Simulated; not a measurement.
**LiGaO2: frozen-core PAW against all-electron methods**

```
Li Ga O
1.0
     1.47521    0.85171    4.88470
    -1.47521    0.85171    4.88470
     0.00000   -1.70342    4.88470
Li Ga O
1 1 2
Direct
  0.00000 0.00000 0.00000
  0.50000 0.50000 0.50000
  0.75852 0.75852 0.75852
  0.24148 0.24148 0.24148
```

Atoms are numbered in the order listed.

The cell is the one relaxed in the Materials Project (mp-8002), not relaxed further here; entries there can be hypothetical.

Levels of theory: DFT, PBEsol, PAW with the program's default frozen-core files, scalar-relativistic; DFT, PBEsol, all-electron PAW with datasets made for the crystal, scalar-relativistic; DFT, PBEsol, all-electron LAPW, scalar-relativistic.

For PAW: a Γ-centred 9×9×9 k mesh, Fermi–Dirac smearing of 0.01 eV, cutoff 420 eV, no spin polarisation; the PAW files were made with PBE, and the program remakes their frozen cores for this functional. The crystal-made all-electron datasets (AE datasets) take a cutoff of 440 eV at this cell. LAPW targets a basis error of 0.5 meV/atom. The runs share mesh, smearing and spin set-up. Plane-wave (PAW) pressures include the program's estimate of the Pulay term.

Stress and pressure are positive in compression.

Levels count from the top of the valence band.

```tsv
quantity	PAW	AE datasets	LAPW
pressure (GPa)	-6.16	-6.15	-6.14
stress xx (GPa)	-6.53	-6.50	-6.50
stress zz (GPa)	-5.42	-5.44	-5.44
force on O3, z (eV/Å)	0.251	0.244	0.245
band gap (eV)	3.662	3.669	3.669
highest filled level at T (eV)	-0.139	-0.140	-0.140
lowest empty level at T (eV)	4.792	4.800	4.799
highest filled level at L (eV)	-0.448	-0.450	-0.450
lowest empty level at L (eV)	6.610	6.612	6.612
highest filled level at Γ (eV)	-0.197	-0.199	-0.199
lowest empty level at Γ (eV)	3.662	3.669	3.669
```

PAW's pressure differs from the LAPW value by -0.02 GPa.

Run times: 3 timed runs behind this (inputs of 4 atoms) took 35 to 65 s of wall time each, on one thread (processor not recorded). Launch command: `dft run input.yaml --threads 1 --pin off --max-ram 3072MiB --backend cpu --events-out ev --progress --plain --runs-dir out`. The program was a development build.
